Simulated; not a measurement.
# Lattice vibrations of TaO$_{2}$ at Γ

Computed with DFT PBE, scalar-relativistic, plane waves, PAW. Settings: 420 eV plane-wave cutoff, Γ-centred 8×8×14 mesh, Fermi-Dirac smearing of 0.15 eV. No spin polarisation. Phonons by linear response, acoustic sum rule imposed.

Relaxed structure:
```
CELL_PARAMETERS angstrom
4.98745 0.00000 0.00000
0.00000 4.98745 0.00000
0.00000 0.00000 2.89078
ATOMIC_POSITIONS crystal
Ta 0.00000 0.00000 0.50000
Ta 0.50000 0.50000 0.00000
O 0.71281 0.28719 0.50000
O 0.28719 0.71281 0.50000
O 0.21281 0.21281 0.00000
O 0.78719 0.78719 0.00000
```

It was relaxed at this level from a Materials Project cell. In a metal, frequencies depend on the k mesh and the smearing, soft modes most. Spin–orbit coupling is left out, which matters for heavy elements.

Optical modes at Γ:
```tsv
frequency (meV)	degeneracy
11.8	1
16.1	1
27.7	2
29.0	1
31.9	2
46.2	1
49.7	1
53.8	2
68.4	1
70.0	2
80.1	1
```

All 15 optical modes at Γ are real: no displacement of atoms at fixed cell lowers the energy to second order. Strains and modes at other wave vectors aren't tested by this run.

A run of the PBE phonon calculation behind this needed 6.7 min of wall time on one thread of Intel Xeon Platinum 8259CL (Skylake/Cascade Lake), with a peak memory of 1.9 GiB. The host was shared, so the time is rough. The program was a development build.
